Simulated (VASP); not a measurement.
# Si in VASP: one cell, several levels of theory, part 2 of 2

VASP 6.6.1, plane waves, PAW.

## 3. Single point with r2SCAN

INCAR reads:

```
ENCUT = 520.000000
SIGMA = 0.010000
EDIFF = 1.00e-07
ALGO = Normal
METAGGA = R2SCAN
PREC = Accurate
IBRION = -1
ISIF = 2
ISMEAR = 0
NBANDS = 11
NELM = 120
NSW = 0
LASPH = .TRUE.
LCHARG = .TRUE.
LELF = .TRUE.
LWAVE = .FALSE.
LREAL = .FALSE.
```

KPOINTS reads:

```
KPOINTS created by Atomic Simulation Environment
0
Gamma
8 8 8
0 0 0
```

KPOINTS_OPT reads:

```
special points
7
Reciprocal
0.0000000000 0.0000000000 0.0000000000 1
0.5000000000 0.0000000000 0.5000000000 1
0.6250000000 0.2500000000 0.6250000000 1
0.3750000000 0.3750000000 0.7500000000 1
0.5000000000 0.5000000000 0.5000000000 1
0.5000000000 0.2500000000 0.7500000000 1
0.0000000000 0.4192710000 0.4192710000 1
```

POSCAR reads:

```
Si
 1.0000000000000000
    -0.0000000000000000    2.7221188956873603    2.7221188956873603
     2.7221188956873603   -0.0000000000000000    2.7221188956873603
     2.7221188956873603    2.7221188956873603   -0.0000000000000000
 Si
   2
Cartesian
  0.0000000000000000 -0.0000000000000000 -0.0000000000000000
  1.3610594478436802  1.3610594478436802  1.3610594478436802
```

Started as:

```
mpirun -np 1 vasp_std
```

Standard output, without the iteration lines:

```text
POSCAR found type information on POSCAR Si
 POSCAR found :  1 types and       2 ions
 -----------------------------------------------------------------------------
|                                                                             |
|                                                                             |
|     You enforced a specific xc type in the INCAR file but a different       |
|     I HOPE YOU KNOW WHAT YOU ARE DOING!                                     |
|                                                                             |
 -----------------------------------------------------------------------------

 LDA part: xc-table for (None), standard interpolation
 POSCAR, INCAR and KPOINTS ok, starting setup
 FFT: planning ... GRIDC
 FFT: planning ... GRID_SOFT
 FFT: planning ... GRID
 WAVECAR not read
 entering main loop
 Start KPOINTS_OPT (optional k-point list driver)
k-point batch [1-7\7]
```

OSZICAR:

```text
N       E                     dE             d eps       ncg     rms          rms(c)
DAV:   1    -0.119896992325E+01   -0.11990E+01   -0.33921E+03   638   0.587E+02
DAV:   2    -0.181859362910E+02   -0.16987E+02   -0.16394E+02   886   0.858E+01
DAV:   3    -0.187105670867E+02   -0.52463E+00   -0.52279E+00   821   0.124E+01
DAV:   4    -0.187144102914E+02   -0.38432E-02   -0.38429E-02   770   0.133E+00
DAV:   5    -0.187144431306E+02   -0.32839E-04   -0.32839E-04   785   0.116E-01    0.599E+00
DAV:   6    -0.175498689204E+02    0.11646E+01   -0.13232E-01   704   0.213E+00    0.411E+00
DAV:   7    -0.175479066280E+02    0.19623E-02   -0.14601E-01   689   0.186E+00    0.305E-01
DAV:   8    -0.175469992832E+02    0.90734E-03   -0.57555E-03   722   0.420E-01    0.404E-01
DAV:   9    -0.175471237334E+02   -0.12445E-03   -0.32506E-04   743   0.142E-01    0.413E-02
DAV:  10    -0.175471372247E+02   -0.13491E-04   -0.69196E-06   737   0.194E-02    0.130E-02
DAV:  11    -0.175471407180E+02   -0.34933E-05   -0.13917E-06   749   0.787E-03    0.309E-03
DAV:  12    -0.175471407195E+02   -0.15473E-08   -0.62091E-08   526   0.160E-03
   1 F= -.17547141E+02 E0= -.17547141E+02  d E =-.275910E-23
       N       E                     dE             ncg
DAV:   1     0.723226819382E+03   -0.15101E+04      154
DAV:   2     0.596538651510E+03   -0.12669E+03      194
DAV:   3     0.591437083418E+03   -0.51016E+01      197
DAV:   4     0.591395851772E+03   -0.41232E-01      203
DAV:   5     0.591395572875E+03   -0.27890E-03      197
DAV:   6     0.591395569685E+03   -0.31894E-05      219
DAV:   7     0.591395569657E+03   -0.28283E-07      194
```

From OUTCAR:

```text
k-points           NKPTS =     29   k-points in BZ     NKDIM =     29   number of bands    NBANDS=     11

   NELECT =       8.0000    total number of electrons

   dimension x,y,z NGX =    30 NGY =   30 NGZ =   30
   dimension x,y,z NGXF=    60 NGYF=   60 NGZF=   60

  energy-cutoff  :      520.00
  volume of cell :       40.34
      direct lattice vectors                 reciprocal lattice vectors
     0.000000000  2.722118896  2.722118896    -0.183680441  0.183680441  0.183680441
     2.722118896  0.000000000  2.722118896     0.183680441 -0.183680441  0.183680441
     2.722118896  2.722118896  0.000000000     0.183680441  0.183680441 -0.183680441

 k-points in reciprocal lattice and weights: KPOINTS created by Atomic Simulation Env
   0.00000000  0.00000000  0.00000000       0.002
   0.12500000  0.00000000  0.00000000       0.016
   0.25000000  0.00000000  0.00000000       0.016
   0.37500000  0.00000000  0.00000000       0.016
   0.50000000  0.00000000  0.00000000       0.008
   0.12500000  0.12500000  0.00000000       0.012
   0.25000000  0.12500000  0.00000000       0.047
   0.37500000  0.12500000  0.00000000       0.047
[... 21 more k-points ...]

 E-fermi :   5.7293

 k-point     1 :       0.0000    0.0000    0.0000
  band No.  band energies     occupation
      1      -6.8102      2.00000
      2       5.6630      2.00000
      3       5.6630      2.00000
      4       5.6630      2.00000
      5       8.4178      0.00000
      6       8.4178      0.00000
      7       8.4178      0.00000
      8       9.5602      0.00000
      9      13.7856      0.00000
     10      13.7856      0.00000
     11      14.3310      0.00000

 k-point     2 :       0.1250    0.0000    0.0000
  band No.  band energies     occupation
      1      -6.5967      2.00000
      2       4.0300      2.00000
      3       5.3601      2.00000
      4       5.3601      2.00000
      5       8.4452      0.00000
      6       8.8643      0.00000
      7       8.8643      0.00000
      8      10.8735      0.00000
      9      13.3101      0.00000
     10      13.3101      0.00000
     11      15.1188      0.00000

 k-point     3 :       0.2500    0.0000    0.0000
  band No.  band energies     occupation
      1      -5.9740      2.00000
      2       1.6067      2.00000
      3       4.8632      2.00000
      4       4.8632      2.00000
      5       8.0059      0.00000
      6       9.4158      0.00000
      7       9.4158      0.00000
      8      13.1562      0.00000
      9      13.2875      0.00000
     10      13.2875      0.00000
     11      15.3409      0.00000

 k-point     4 :       0.3750    0.0000    0.0000
  band No.  band energies     occupation
      1      -5.0407      2.00000
      2      -0.5028      2.00000
      3       4.5160      2.00000
      4       4.5160      2.00000
      5       7.6474      0.00000
      6       9.3673      0.00000
      7       9.3673      0.00000
      8      14.1451      0.00000
      9      14.7540      0.00000
     10      14.7540      0.00000
     11      16.0686      0.00000

 k-point     5 :       0.5000    0.0000    0.0000
  band No.  band energies     occupation
      1      -4.3769      2.00000
      2      -1.5686      2.00000
      3       4.3969      2.00000
      4       4.3969      2.00000
      5       7.5196      0.00000
      6       9.2539      0.00000
      7       9.2539      0.00000
      8      13.9895      0.00000
      9      16.8056      0.00000
     10      16.8056      0.00000
     11      17.7079      0.00000

 k-point     6 :       0.1250    0.1250    0.0000
  band No.  band energies     occupation
      1      -6.5247      2.00000
      2       4.3217      2.00000
      3       4.8209      2.00000
      4       4.8209      2.00000
      5       7.8797      0.00000
      6       9.6179      0.00000
      7       9.6179      0.00000
      8      10.5468      0.00000
      9      12.6075      0.00000
     10      14.1055      0.00000
     11      15.4256      0.00000

 k-point     7 :       0.2500    0.1250    0.0000
  band No.  band energies     occupation
      1      -6.0345      2.00000
      2       2.3423      2.00000
      3       4.2824      2.00000
      4       4.3853      2.00000
      5       8.0380      0.00000
      6       9.7017      0.00000
      7      10.4282      0.00000
      8      10.7787      0.00000
      9      13.7371      0.00000
     10      14.3058      0.00000
     11      16.4097      0.00000

 k-point     8 :       0.3750    0.1250    0.0000
  band No.  band energies     occupation
      1      -5.1828      2.00000
      2       0.1881      2.00000
      3       3.7739      2.00000
      4       3.9976      2.00000
      5       8.1768      0.00000
      6       9.6205      0.00000
      7      10.4297      0.00000
      8      11.5324      0.00000
      9      15.5185      0.00000
     10      15.6514      0.00000
     11      16.3300      0.00000

 k-point     9 :       0.5000    0.1250    0.0000
  band No.  band energies     occupation
      1      -4.2849      2.00000
      2      -1.3396      2.00000
      3       3.3083      2.00000
      4       4.0198      2.00000
      5       8.1407      0.00000
      6       9.4872      0.00000
      7      10.0512      0.00000
      8      13.5364      0.00000
      9      15.2700      0.00000
     10      16.7494      0.00000
     11      17.9480      0.00000

 k-point    10 :      -0.3750    0.1250    0.0000
  band No.  band energies     occupation
      1      -4.5394      2.00000
      2      -0.9531      2.00000
      3       3.1178      2.00000
      4       4.3288      2.00000
      5       8.3231      0.00000
      6       9.5924      0.00000
      7       9.8078      0.00000
      8      14.1430      0.00000
      9      14.2480      0.00000
     10      15.4858      0.00000
     11      17.5623      0.00000

 k-point    11 :      -0.2500    0.1250    0.0000
  band No.  band energies     occupation
      1      -5.5029      2.00000
      2       0.8770      2.00000
      3       3.2741      2.00000
      4       4.8443      2.00000
      5       8.6927      0.00000
      6       9.6005      0.00000
      7       9.8222      0.00000
      8      12.4463      0.00000
      9      12.5396      0.00000
     10      16.2044      0.00000
     11      16.3755      0.00000

 k-point    12 :      -0.1250    0.1250    0.0000
  band No.  band energies     occupation
      1      -6.2450      2.00000
      2       2.9055      2.00000
      3       3.9791      2.00000
      4       5.3506      2.00000
      5       9.0072      0.00000
      6       9.0117      0.00000
      7       9.3015      0.00000
      8      11.6824      0.00000
      9      12.3946      0.00000
     10      14.2013      0.00000
     11      16.1526      0.00000

 k-point    13 :       0.2500    0.2500    0.0000
  band No.  band energies     occupation
      1      -5.6781      2.00000
      2       2.0464      2.00000
      3       3.6836      2.00000
      4       3.6836      2.00000
      5       7.0024      0.00000
      6       9.1177      0.00000
      7      11.7956      0.00000
      8      11.7956      0.00000
      9      14.3674      0.00000
     10      15.0635      0.00000
     11      17.8706      0.00000

 k-point    14 :       0.3750    0.2500    0.0000
  band No.  band energies     occupation
      1      -4.9354      2.00000
      2       0.5486      2.00000
      3       2.8917      2.00000
      4       3.3481      2.00000
      5       7.2365      0.00000
      6       8.8602      0.00000
      7      12.0907      0.00000
      8      12.3366      0.00000
      9      16.1912      0.00000
     10      16.5731      0.00000
     11      18.0758      0.00000

 k-point    15 :       0.5000    0.2500    0.0000
  band No.  band energies     occupation
      1      -3.9681      2.00000
      2      -0.9633      2.00000
      3       2.0065      2.00000
      4       3.3493      2.00000
      5       7.4280      0.00000
      6      10.4628      0.00000
      7      11.8519      0.00000
      8      11.9670      0.00000
      9      16.5483      0.00000
     10      16.8195      0.00000
     11      18.5241      0.00000

 k-point    16 :      -0.3750    0.2500    0.0000
  band No.  band energies     occupation
      1      -3.7560      2.00000
      2      -1.2330      2.00000
      3       1.5321      2.00000
      4       3.6814      2.00000
      5       7.7675      0.00000
      6      11.5063      0.00000
      7      11.5448      0.00000
      8      13.1078      0.00000
      9      14.1268      0.00000
     10      14.2569      0.00000
     11      19.0004      0.00000

[... the tables of k-points 17 to 29 left out ...]

  Total       -0.0578009     -0.0578009     -0.0578009      0.0000000      0.0000000      0.0000000
  in kB       -2.2955873     -2.2955873     -2.2955873      0.0000000      0.0000000      0.0000000
  external PRESSURE =      -2.2955873 kB  Pullay stress =       0.0000000 kB

 POSITION                                       TOTAL-FORCE (eV/Angst)
 -----------------------------------------------------------------------------------
      0.00000      0.00000      0.00000         0.000000      0.000000      0.000000
      1.36106      1.36106      1.36106        -0.000000     -0.000000     -0.000000
 -----------------------------------------------------------------------------------
    total drift:                               -0.000000     -0.000000     -0.000000

  FREE ENERGIE OF THE ION-ELECTRON SYSTEM (eV)
  ---------------------------------------------------
  free  energy   TOTEN  =       -17.5471407195 eV

  energy  without entropy=      -17.5471407195  energy(sigma->0) =      -17.54714072
```

Hardware: 1 MPI rank of Intel Xeon Platinum 8488C, shared host.

The levels at the points of KPOINTS_OPT are read from vasprun.xml.

Band energies at the special points (eV, zero at the top of v, the last band that the electrons fill by count):

```
point    v−1      v     c   c+1
    Γ   0.00   0.00  2.75  2.75
    X  -2.99  -2.99  0.93  0.93
    U  -4.46  -2.54  1.44  4.47
    K  -4.46  -2.54  1.44  4.47
    L  -1.27  -1.27  1.86  3.59
    W  -3.99  -3.99  4.60  4.60
```

Gap with r2SCAN: 0.78 eV, valence top at Γ, conduction bottom at (0.00, 0.42, 0.42). Least direct gap: 2.75 eV. The pressure is -0.23 GPa; the forces vanish within 0.01 eV/Å.

## 4. Summary

What follows sums up all 2 parts.

```
 level  gap (eV)  pressure (GPa)  unnamed: gap (eV)  unnamed: pressure (GPa)
   PBE      0.59            1.23              0.58                    1.31
r2SCAN      0.78           -0.23              0.77                    0.01
```

What this shows: The gap runs from 0.59 eV (PBE) to 0.78 eV (r2SCAN). A measured gap is 1.12 eV (indirect; 300 K; “Enhanced near-infrared absorber: two-step fabricated structured black silicon and its device application”, 2018, pmc:6179974). The misses are: PBE -0.53, r2SCAN -0.34 eV; r2SCAN comes nearest. The calculation is for fixed nuclei; the measurement holds lattice motion too. At this one volume the pressure spans -0.2 GPa (r2SCAN) to 1.2 GPa (PBE): PBE wants the largest cell and r2SCAN the smallest. The two programs agree on the gap within 0.02 eV, far less than the spread between functionals. Datasets and cutoffs are each program's own.
